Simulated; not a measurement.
NaZnAs: input, output and frames of a trajectory

Computed with DFT PBE, scalar-relativistic, plane waves, PAW. Cutoff 420 eV, shifted (0.5, 0.5, 0.5 steps) 2×2×2 k-points, Fermi–Dirac smearing of 0.039 eV. The mesh is coarse. No spin polarisation.

18 atoms, starting at 1.01 times the perfect crystal's volume (space group P4/nmm, the cell as given, not relaxed at this level); Langevin thermostat at 450 K (friction 0.05 fs⁻¹), fixed cell; 23 steps of 6 fs. The run is short and not equilibrated. The time step is on the long side.

The calculation hadn't finished when its time ran out.

Time: 2.5 min on 4 threads of Intel(R) Xeon(R) Platinum 8375C CPU @ 2.90GHz (Ice Lake), on a shared host, peak memory 1.2 GiB.

Command:
```bash
dft run input.yaml --threads 4 --pin off --max-ram 5120MiB --backend cpu --events-out ev --progress --plain --runs-dir out
```

Input:
```yaml
crystal:
  lattice:
    - [-4.1552015563, 4.1552015563, 0.0]
    - [0.0, 0.0, -7.058966994]
    - [-4.1552015563, -8.3104031126, 0.0]
  atoms:
    - { symbol: Na, position: [0.5, 0.34950338, 0.5] }
    - { symbol: Na, position: [0.8333333333, 0.34950338, 0.1666666667] }
    - { symbol: Na, position: [0.1666666667, 0.34950338, 0.8333333333] }
    - { symbol: Na, position: [0.0, 0.65049662, 0.5] }
    - { symbol: Na, position: [0.3333333333, 0.65049662, 0.1666666667] }
    - { symbol: Na, position: [0.6666666667, 0.65049662, 0.8333333333] }
    - { symbol: Zn, position: [0.1666666667, 0.0, 0.3333333333] }
    - { symbol: Zn, position: [0.5, 0.0, 0.0] }
    - { symbol: Zn, position: [0.8333333333, 0.0, 0.6666666667] }
    - { symbol: Zn, position: [0.3333333333, 0.0, 0.6666666667] }
    - { symbol: Zn, position: [0.6666666667, 0.0, 0.3333333333] }
    - { symbol: Zn, position: [0.0, 0.0, 0.0] }
    - { symbol: As, position: [0.0, 0.21819304, 0.5] }
    - { symbol: As, position: [0.3333333333, 0.21819304, 0.1666666667] }
    - { symbol: As, position: [0.6666666667, 0.21819304, 0.8333333333] }
    - { symbol: As, position: [0.5, 0.78180696, 0.5] }
    - { symbol: As, position: [0.8333333333, 0.78180696, 0.1666666667] }
    - { symbol: As, position: [0.1666666667, 0.78180696, 0.8333333333] }
basis:
  ecutwfc: 420
kpoints:
  mp_grid: { grid: [2, 2, 2], shift: [0.5, 0.5, 0.5] }
hamiltonian:
  xc: pbe
scf:
  occupations: { method: fermi_dirac, width: 0.0388 }
  lower_state_search: "off"
  convergence: { dr2_threshold: 1.0e-07 }
output:
  forces: true
  stress: true
md:
  timestep: 6.0
  n_steps: 23
  ensemble: nvt_langevin
  temperature: 450.0
  initial_velocities: maxwell_boltzmann
  seed: 14550
  friction: 0.05
```

Output (its end):
```
...
Free energy (F): -57976.321007 eV
Harris-Foulkes:  -57976.321007 eV  (|F-HF|=5.89e-9)
Internal energy: -57976.321007 eV  (E = F + TS)
E sigma→0 (E₀):  -57976.321007 eV
Entropy (-TS):   -0.000000 eV (-0.000 meV/atom)
Fermi energy:    8.072237 eV
--- Per-component energies (eV) ---
  E_band       = -2621.749809
  E_kinetic    = 2136.405226
  E_local      = -30751.909708  (includes V_loc(G=0)·N_el)
  E_nonlocal   = 344.184406
  E_hartree    = 13981.465416
  E_xc         = -1537.880933
  E_vxc        = -1095.364050  (∫ρ·V_xc dr)
  E_paw        = -23551.245171  (= ΣΔE_a)
  E_vpaw       = -1218.001360  (= ΣTr[D̂ρ^β])
  E_aug_tail   = -0.002329  (compensation charges beyond the density's cutoff)
  E_ewald      = -18597.337914
  E_smearing   = -0.000000  (= −TS)
  E_closure    = -0.000000  (closes the sum)
  Σ components = -57976.321007   (vs F -57976.321007, Δ=0.00e0)
--- Forces (eV/Å), atoms counted from 1 ---
  atom   1  Na     0.05413948     0.02392557     0.07824536
  atom   2  Na    -0.19132268    -0.03596307    -0.18370995
  atom   3  Na     0.12343746     0.06438950     0.38768517
  atom   4  Na     0.01138003     0.07445039    -0.05146272
  atom   5  Na     0.29295191    -0.13422898     0.08623715
  atom   6  Na     0.00386517     0.21128574     0.10449807
  atom   7  Zn     0.23914062     0.22330699    -0.21065881
  atom   8  Zn    -0.31726763    -0.51577336    -0.00990179
  atom   9  Zn     0.34692495     0.15541145    -0.43720551
  atom  10  Zn     0.47340954     0.39976972    -0.08339880
  atom  11  Zn     0.03917741     0.60828170    -0.97814249
  atom  12  Zn     0.17224242     0.73322603     0.06583327
  atom  13  As    -0.39093282    -0.45833432     0.44324693
  atom  14  As     0.24702532     0.19504142     0.18869755
  atom  15  As    -0.16263117    -0.82081900    -0.05157414
  atom  16  As    -0.22689495    -0.76180956     0.53705709
  atom  17  As     0.06675359     0.23937822     0.22963875
  atom  18  As    -0.78143397    -0.20152396    -0.11507238
  max |Σ_I F_I| component: 3.53e-5 eV/Å
--- Stress (GPa, compression-positive) ---
        1.438617      -0.267175      -0.166347
       -0.267175       2.099146       0.191032
       -0.166347       0.191032       1.798360
  P = ⅓ Tr σ = 1.7787 GPa (17.787 kbar)
End of that report.
Error: SIGTERM received: cancelled by the caller after 7 completed SCF iterations
```

Frames along the run (Å, eV/Å; dE is the potential energy from the first frame):

```xyz
18
Lattice="-4.155 4.155 0.000 0.000 0.000 -7.059 -4.155 -8.310 0.000" Properties=species:S:1:pos:R:3:forces:R:3 pbc="T T T" time_fs=0.00 dE_eV=0.0000 T_K=425
Na   -4.155   -2.078   -2.467    0.000    0.000   -0.041
Na   -4.155    2.078   -2.467    0.000    0.000   -0.041
Na   -4.155   -6.233   -2.467    0.000    0.000   -0.041
Na   -2.078   -4.155   -4.592    0.000    0.000    0.041
Na   -2.078    0.000   -4.592    0.000    0.000    0.041
Na   -6.233   -4.155   -4.592    0.000    0.000    0.041
Zn   -2.078   -2.078    0.000    0.000    0.000    0.008
Zn   -2.078    2.078    0.000    0.000    0.000    0.008
Zn   -6.233   -2.078    0.000    0.000    0.000    0.008
Zn   -4.155   -4.155    0.000    0.000    0.000   -0.008
Zn   -4.155    0.000    0.000    0.000    0.000   -0.008
Zn    0.000    0.000    0.000    0.000    0.000   -0.008
As   -2.078   -4.155   -1.540    0.000    0.000   -0.097
As   -2.078    0.000   -1.540    0.000    0.000   -0.097
As   -6.233   -4.155   -1.540    0.000    0.000   -0.097
As   -4.155   -2.078   -5.519    0.000    0.000    0.097
As   -4.155    2.078   -5.519    0.000    0.000    0.097
As   -4.155   -6.233   -5.519    0.000    0.000    0.097
18
Lattice="-4.155 4.155 0.000 0.000 0.000 -7.059 -4.155 -8.310 0.000" Properties=species:S:1:pos:R:3:forces:R:3 pbc="T T T" time_fs=12.00 dE_eV=0.0584 T_K=312
Na   -4.185   -2.059   -2.565    0.074   -0.024    0.148
Na   -4.172    2.139   -2.487    0.023   -0.073    0.048
Na   -4.134   -6.224   -2.451   -0.033    0.015   -0.044
Na   -2.032   -4.160   -4.618   -0.130    0.002    0.064
Na   -2.094   -0.013   -4.587    0.027    0.019    0.032
Na   -6.278   -4.147   -4.595    0.031   -0.035    0.049
Zn   -2.095   -2.094   -0.033    0.035    0.008    0.053
Zn   -2.101    2.055    0.024    0.040    0.149   -0.032
Zn   -6.208   -2.143   -0.023   -0.212    0.327    0.035
Zn   -4.171   -4.140    0.034    0.178   -0.175   -0.176
Zn   -4.160   -0.029    0.019   -0.067    0.067   -0.160
Zn    0.001   -0.006    0.008    0.027   -0.014   -0.036
As   -2.072   -4.160   -1.569   -0.026    0.047    0.171
As   -2.088    0.026   -1.531    0.022   -0.102   -0.066
As   -6.192   -4.130   -1.568   -0.213   -0.277    0.053
As   -4.193   -2.086   -5.512    0.205   -0.013    0.067
As   -4.172    2.053   -5.484   -0.040    0.129   -0.159
As   -4.169   -6.224   -5.505    0.057   -0.052   -0.047
18
Lattice="-4.155 4.155 0.000 0.000 0.000 -7.059 -4.155 -8.310 0.000" Properties=species:S:1:pos:R:3:forces:R:3 pbc="T T T" time_fs=24.00 dE_eV=0.1899 T_K=328
Na   -4.219   -2.039   -2.614    0.152   -0.065    0.280
Na   -4.169    2.185   -2.476    0.000   -0.124    0.005
Na   -4.136   -6.248   -2.433   -0.027    0.062   -0.065
Na   -2.003   -4.196   -4.613   -0.226    0.075    0.040
Na   -2.102   -0.032   -4.556    0.030    0.033   -0.069
Na   -6.318   -4.143   -4.606    0.059   -0.062    0.081
Zn   -2.109   -2.153   -0.043    0.005    0.242    0.121
Zn   -2.110    2.059    0.013    0.085    0.146    0.040
Zn   -6.192   -2.210   -0.004   -0.396    0.533   -0.019
Zn   -4.169   -4.130    0.055    0.234   -0.294   -0.248
Zn   -4.199   -0.039   -0.027    0.062   -0.016    0.024
Zn    0.014   -0.067   -0.006   -0.055    0.174    0.025
As   -2.067   -4.166   -1.597   -0.142    0.042    0.262
As   -2.100    0.056   -1.512    0.051   -0.371   -0.118
As   -6.165   -4.119   -1.596   -0.276   -0.362    0.080
As   -4.234   -2.096   -5.486    0.449    0.044   -0.143
As   -4.163    2.037   -5.474   -0.164    0.107   -0.242
As   -4.195   -6.218   -5.522    0.157   -0.166   -0.055
18
Lattice="-4.155 4.155 0.000 0.000 0.000 -7.059 -4.155 -8.310 0.000" Properties=species:S:1:pos:R:3:forces:R:3 pbc="T T T" time_fs=36.00 dE_eV=0.3030 T_K=348
Na   -4.276   -2.051   -2.632    0.217   -0.019    0.328
Na   -4.196    2.260   -2.483    0.001   -0.227   -0.027
Na   -4.137   -6.254   -2.424   -0.023    0.046   -0.070
Na   -2.048   -4.154   -4.657   -0.153    0.010    0.145
Na   -2.114   -0.017   -4.520    0.004    0.021   -0.135
Na   -6.318   -4.135   -4.573    0.029   -0.076    0.013
Zn   -2.121   -2.196   -0.028   -0.011    0.457    0.091
Zn   -2.091    2.082    0.000    0.057    0.100    0.068
Zn   -6.188   -2.221    0.012   -0.501    0.485   -0.059
Zn   -4.152   -4.128    0.076    0.152   -0.323   -0.288
Zn   -4.226   -0.048   -0.075    0.148   -0.053    0.199
Zn    0.032   -0.108   -0.006   -0.135    0.374    0.018
As   -2.088   -4.177   -1.597   -0.165    0.069    0.137
As   -2.121    0.075   -1.470    0.142   -0.533   -0.370
As   -6.144   -4.123   -1.595   -0.353   -0.284    0.069
As   -4.263   -2.102   -5.470    0.521    0.167   -0.181
As   -4.155    2.038   -5.517   -0.251    0.024    0.032
As   -4.223   -6.215   -5.528    0.321   -0.237    0.030
18
Lattice="-4.155 4.155 0.000 0.000 0.000 -7.059 -4.155 -8.310 0.000" Properties=species:S:1:pos:R:3:forces:R:3 pbc="T T T" time_fs=48.00 dE_eV=0.4019 T_K=256
Na   -4.335   -2.049   -2.666    0.272    0.022    0.463
Na   -4.211    2.337   -2.465    0.016   -0.398   -0.118
Na   -4.143   -6.276   -2.444   -0.026    0.101   -0.001
Na   -2.123   -4.101   -4.670    0.010   -0.111    0.212
Na   -2.058    0.033   -4.485   -0.120   -0.028   -0.192
Na   -6.330   -4.088   -4.542    0.029   -0.171   -0.059
Zn   -2.136   -2.210   -0.002   -0.023    0.515    0.024
Zn   -2.086    2.111   -0.013    0.094   -0.086    0.126
Zn   -6.192   -2.210    0.022   -0.456    0.463    0.019
Zn   -4.156   -4.124    0.078    0.131   -0.353   -0.242
Zn   -4.244   -0.061   -0.085    0.248   -0.071    0.282
Zn    0.038   -0.131   -0.008   -0.193    0.534    0.088
As   -2.097   -4.186   -1.585   -0.228    0.063    0.060
As   -2.114    0.056   -1.442    0.048   -0.395   -0.425
As   -6.148   -4.128   -1.574   -0.295   -0.198   -0.050
As   -4.252   -2.124   -5.437    0.350    0.353   -0.420
As   -4.165    2.030   -5.554   -0.164   -0.038    0.302
As   -4.228   -6.217   -5.510    0.308   -0.202   -0.069
18
Lattice="-4.155 4.155 0.000 0.000 0.000 -7.059 -4.155 -8.310 0.000" Properties=species:S:1:pos:R:3:forces:R:3 pbc="T T T" time_fs=60.00 dE_eV=0.4634 T_K=370
Na   -4.341   -2.033   -2.669    0.286    0.041    0.538
Na   -4.137    2.353   -2.443   -0.109   -0.428   -0.126
Na   -4.168   -6.291   -2.447    0.008    0.134    0.021
Na   -2.172   -4.109   -4.625    0.063   -0.115    0.168
Na   -2.045    0.005   -4.485   -0.141   -0.023   -0.161
Na   -6.352   -4.089   -4.512    0.073   -0.169   -0.135
Zn   -2.157   -2.231    0.050    0.010    0.562   -0.079
Zn   -2.066    2.101   -0.026   -0.025    0.009    0.142
Zn   -6.208   -2.202    0.051   -0.434    0.495    0.002
Zn   -4.183   -4.112    0.044    0.264   -0.371   -0.088
Zn   -4.260   -0.063   -0.055    0.307   -0.115    0.281
Zn    0.015   -0.146    0.008   -0.144    0.542    0.030
As   -2.076   -4.172   -1.567   -0.383    0.030    0.037
As   -2.140    0.056   -1.428    0.168   -0.489   -0.502
As   -6.136   -4.098   -1.565   -0.414   -0.261   -0.098
As   -4.249   -2.129   -5.412    0.250    0.292   -0.504
As   -4.160    2.013   -5.562   -0.128   -0.008    0.451
As   -4.240   -6.232   -5.522    0.350   -0.124    0.024
18
Lattice="-4.155 4.155 0.000 0.000 0.000 -7.059 -4.155 -8.310 0.000" Properties=species:S:1:pos:R:3:forces:R:3 pbc="T T T" time_fs=72.00 dE_eV=0.5210 T_K=372
Na   -4.290   -2.004   -2.583    0.244    0.017    0.319
Na   -4.070    2.310   -2.449   -0.195   -0.365   -0.083
Na   -4.249   -6.322   -2.450    0.120    0.172    0.034
Na   -2.207   -4.110   -4.568    0.105   -0.153    0.130
Na   -2.035   -0.048   -4.478   -0.156    0.024   -0.182
Na   -6.382   -4.094   -4.475    0.159   -0.108   -0.174
Zn   -2.150   -2.273    0.090    0.039    0.763    0.009
Zn   -2.047    2.101   -0.038   -0.018   -0.039    0.231
Zn   -6.220   -2.199    0.062   -0.459    0.596    0.160
Zn   -4.193   -4.096    0.023    0.359   -0.491    0.112
Zn   -4.266   -0.072    0.000    0.437   -0.084    0.355
Zn    0.028   -0.176    0.006   -0.265    0.737   -0.084
As   -2.046   -4.146   -1.527   -0.534   -0.152   -0.174
As   -2.170    0.048   -1.425    0.318   -0.508   -0.421
As   -6.132   -4.066   -1.537   -0.496   -0.371   -0.374
As   -4.245   -2.141   -5.394    0.181    0.329   -0.343
As   -4.136    2.056   -5.552   -0.173   -0.362    0.564
As   -4.244   -6.251   -5.510    0.334   -0.007   -0.079
18
Lattice="-4.155 4.155 0.000 0.000 0.000 -7.059 -4.155 -8.310 0.000" Properties=species:S:1:pos:R:3:forces:R:3 pbc="T T T" time_fs=84.00 dE_eV=0.5111 T_K=487
Na   -4.210   -1.960   -2.490    0.138   -0.089    0.108
Na   -4.034    2.280   -2.464   -0.235   -0.317   -0.052
Na   -4.289   -6.342   -2.479    0.145    0.191    0.071
Na   -2.197   -4.089   -4.493    0.106   -0.172    0.042
Na   -2.083   -0.091   -4.532   -0.049    0.090   -0.097
Na   -6.393   -4.102   -4.463    0.229   -0.061   -0.156
Zn   -2.154   -2.257    0.110    0.120    0.655    0.070
Zn   -2.023    2.112   -0.052    0.010   -0.165    0.352
Zn   -6.256   -2.175    0.068   -0.290    0.642    0.275
Zn   -4.210   -4.121    0.032    0.480   -0.374    0.166
Zn   -4.246   -0.090    0.064    0.375    0.024    0.362
Zn    0.057   -0.217   -0.005   -0.407    0.853   -0.091
As   -1.994   -4.122   -1.487   -0.706   -0.218   -0.262
As   -2.185    0.033   -1.414    0.506   -0.363   -0.375
As   -6.149   -4.035   -1.507   -0.381   -0.455   -0.622
As   -4.227   -2.150   -5.391    0.043    0.269   -0.156
As   -4.113    2.071   -5.524   -0.189   -0.477    0.533
As   -4.210   -6.250   -5.489    0.106   -0.035   -0.167
18
Lattice="-4.155 4.155 0.000 0.000 0.000 -7.059 -4.155 -8.310 0.000" Properties=species:S:1:pos:R:3:forces:R:3 pbc="T T T" time_fs=96.00 dE_eV=0.4950 T_K=618
Na   -4.165   -2.002   -2.486    0.063   -0.048    0.158
Na   -4.068    2.169   -2.446   -0.178   -0.126   -0.051
Na   -4.274   -6.347   -2.531    0.100    0.167    0.150
Na   -2.158   -4.058   -4.428    0.100   -0.210   -0.076
Na   -2.155   -0.098   -4.584    0.155    0.128    0.024
Na   -6.391   -4.151   -4.483    0.251    0.002   -0.105
Zn   -2.164   -2.230    0.129    0.266    0.459    0.028
Zn   -1.994    2.142   -0.079   -0.016   -0.291    0.514
Zn   -6.300   -2.134    0.076    0.032    0.542    0.228
Zn   -4.218   -4.151    0.028    0.536   -0.144    0.199
Zn   -4.207   -0.085    0.126    0.144    0.063    0.251
Zn    0.054   -0.241   -0.032   -0.448    0.737    0.082
As   -1.945   -4.098   -1.476   -0.728   -0.296   -0.124
As   -2.191    0.033   -1.394    0.638   -0.300   -0.412
As   -6.172   -4.022   -1.491   -0.293   -0.399   -0.707
As   -4.176   -2.155   -5.390   -0.286    0.149   -0.149
As   -4.098    2.069   -5.471   -0.191   -0.304    0.221
As   -4.162   -6.227   -5.469   -0.144   -0.128   -0.230
18
Lattice="-4.155 4.155 0.000 0.000 0.000 -7.059 -4.155 -8.310 0.000" Properties=species:S:1:pos:R:3:forces:R:3 pbc="T T T" time_fs=108.00 dE_eV=0.5628 T_K=361
Na   -4.156   -2.004   -2.488    0.034   -0.059    0.196
Na   -4.109    2.105   -2.391   -0.110    0.042   -0.118
Na   -4.261   -6.324   -2.611    0.059    0.104    0.380
Na   -2.142   -4.112   -4.374    0.076   -0.092   -0.225
Na   -2.206   -0.055   -4.587    0.309    0.050    0.103
Na   -6.335   -4.244   -4.533    0.219    0.101    0.021
Zn   -2.185   -2.223    0.136    0.475    0.357   -0.112
Zn   -1.968    2.162   -0.081   -0.046   -0.351    0.395
Zn   -6.308   -2.100    0.113    0.320    0.385   -0.134
Zn   -4.201   -4.193    0.029    0.393    0.023   -0.023
Zn   -4.187   -0.103    0.201   -0.066    0.258   -0.191
Zn    0.033   -0.267   -0.006   -0.395    0.803   -0.095
As   -1.939   -4.059   -1.507   -0.636   -0.453    0.331
As   -2.202    0.036   -1.390    0.672   -0.182   -0.244
As   -6.209   -3.990   -1.496   -0.123   -0.442   -0.408
As   -4.138   -2.155   -5.406   -0.471   -0.103    0.126
As   -4.095    2.065   -5.444   -0.241   -0.340    0.216
As   -4.098   -6.248   -5.455   -0.470   -0.101   -0.219
18
Lattice="-4.155 4.155 0.000 0.000 0.000 -7.059 -4.155 -8.310 0.000" Properties=species:S:1:pos:R:3:forces:R:3 pbc="T T T" time_fs=120.00 dE_eV=0.6213 T_K=440
Na   -4.142   -2.018   -2.461    0.036   -0.029    0.147
Na   -4.085    2.104   -2.358   -0.117    0.044   -0.153
Na   -4.266   -6.306   -2.606    0.074    0.103    0.430
Na   -2.111   -4.177   -4.387    0.036    0.011   -0.162
Na   -2.202   -0.013   -4.564    0.351   -0.054    0.124
Na   -6.269   -4.292   -4.579    0.122    0.155    0.122
Zn   -2.170   -2.228    0.159    0.481    0.286   -0.290
Zn   -1.941    2.165   -0.037   -0.140   -0.396    0.149
Zn   -6.280   -2.060    0.146    0.334    0.305   -0.358
Zn   -4.207   -4.219    0.023    0.429    0.126   -0.106
Zn   -4.178   -0.122    0.254   -0.048    0.401   -0.657
Zn   -0.004   -0.283   -0.003   -0.203    0.785   -0.110
As   -1.953   -4.038   -1.531   -0.507   -0.491    0.578
As   -2.176    0.028   -1.413    0.505   -0.006    0.052
As   -6.223   -3.936   -1.487   -0.123   -0.684   -0.214
As   -4.120   -2.147   -5.417   -0.426   -0.353    0.415
As   -4.103    2.023   -5.442   -0.142   -0.080    0.260
As   -4.047   -6.261   -5.426   -0.661   -0.122   -0.228
18
Lattice="-4.155 4.155 0.000 0.000 0.000 -7.059 -4.155 -8.310 0.000" Properties=species:S:1:pos:R:3:forces:R:3 pbc="T T T" time_fs=132.00 dE_eV=0.7009 T_K=416
Na   -4.136   -2.043   -2.428    0.054    0.024    0.078
Na   -4.012    2.111   -2.346   -0.191   -0.036   -0.184
Na   -4.283   -6.255   -2.584    0.123    0.064    0.388
Na   -2.092   -4.200   -4.403    0.011    0.074   -0.051
Na   -2.145    0.019   -4.537    0.293   -0.134    0.086
Na   -6.204   -4.315   -4.584    0.004    0.211    0.104
Zn   -2.139   -2.221    0.152    0.239    0.223   -0.211
Zn   -1.913    2.175    0.008   -0.317   -0.516   -0.010
Zn   -6.255   -2.023    0.151    0.347    0.155   -0.437
Zn   -4.210   -4.267    0.011    0.473    0.400   -0.083
Zn   -4.171   -0.146    0.301    0.039    0.608   -0.978
Zn   -0.071   -0.309   -0.038    0.172    0.733    0.066
As   -1.964   -4.046   -1.509   -0.391   -0.458    0.443
As   -2.143    0.003   -1.443    0.247    0.195    0.189
As   -6.228   -3.906   -1.489   -0.163   -0.821   -0.052
As   -4.116   -2.118   -5.414   -0.227   -0.762    0.537
As   -4.116    1.985   -5.441    0.067    0.239    0.230
As   -4.008   -6.266   -5.419   -0.781   -0.202   -0.115
```